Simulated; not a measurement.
The cell is Sr₃V₂O₈ (R-3m) from a database of computed structures; cell and atoms were relaxed with r2SCAN. It is trigonal, R-3m (No. 166); a = 5.609 Å, c = 20.119 Å in the conventional setting, 14.06 Å³ an atom. Sr is surrounded by 10 O at 2.41–2.87 Å; Sr is surrounded by 6 O at 2.61 Å; V is surrounded by 4 O at 1.69–1.71 Å; O is surrounded by 1 V at 1.71 Å and 4 Sr at 2.60–2.87 Å; O is surrounded by 1 V at 1.69 Å and 1 Sr at 2.41 Å.

```
Sr V O
1.0
     2.80446    1.61916    6.70637
    -2.80446    1.61916    6.70637
     0.00000   -3.23832    6.70637
Sr V O
3 2 8
Cartesian
  0.0000 0.0000 16.0559
  0.0000 0.0000 4.0633
  0.0000 0.0000 0.0000
  0.0000 0.0000 11.9497
  0.0000 0.0000 8.1695
  1.3958 -0.8059 11.3718
  -1.3958 -0.8059 11.3718
  0.0000 1.6117 11.3718
  -1.3958 0.8059 8.7473
  1.3958 0.8059 8.7473
  0.0000 0.0000 6.4772
  0.0000 0.0000 13.6419
  0.0000 -1.6117 8.7473
```

The questions ask for values computed with a plane-wave code on this geometry. Non-magnetic throughout; all numbers are computed.

Given (6×6×6 mesh): PBE gives an indirect gap of 3.70 eV, from T to L; the least direct gap is 3.87 eV at k = (1/3, 1/3, -1/3).

Q: What does PBE+SOC give for the gap (6×6×6 mesh)?

A: With PBE+SOC the valence top lies at T and the conduction bottom at L, 3.70 eV higher; the smallest vertical gap, at k = (1/3, 1/3, -1/3), is 3.87 eV. The gap differs by 0.00 eV from PBE's.

Q: What does PBE0 give for the gap (4×4×4 mesh)?

A: PBE0 gives an indirect gap of 6.06 eV, from Γ to L; the least direct gap is 6.26 eV at k = (1/3, 1/3, -1/3). The gap differs by +2.36 eV from PBE's.

Q: How strongly does the crystal screen a field with clamped ions (r2SCAN)?

A: The clamped-ion dielectric constant comes out as 3.57 along x and y, 3.62 along z. Born charges, averaged over directions: Sr +2.57 to +2.87, V +3.39, O -1.92 to -1.77 e. The program notes that the ground state's band table doesn't vouch for all the bands that the response reads.

Only the levels marked +SOC include spin-orbit coupling.

Coordinates of k points refer to the reciprocal vectors of the primitive cell of the runs.

Time and hardware: 6 timed runs behind this (inputs of 13 atoms) took 24 s to 2.1 min of wall time each (median 75 s), on one NVIDIA H100 GPU, with 2 threads of AMD EPYC 7R13 (Zen 3). For example: PBE band structure, 29 s; r2SCAN relaxation, 70 s; PBE relaxation, 80 s; PBE0 single point, 2.1 min. The times give a sense of scale, and aren't a controlled comparison. The hosts were shared, and the program was a development build.
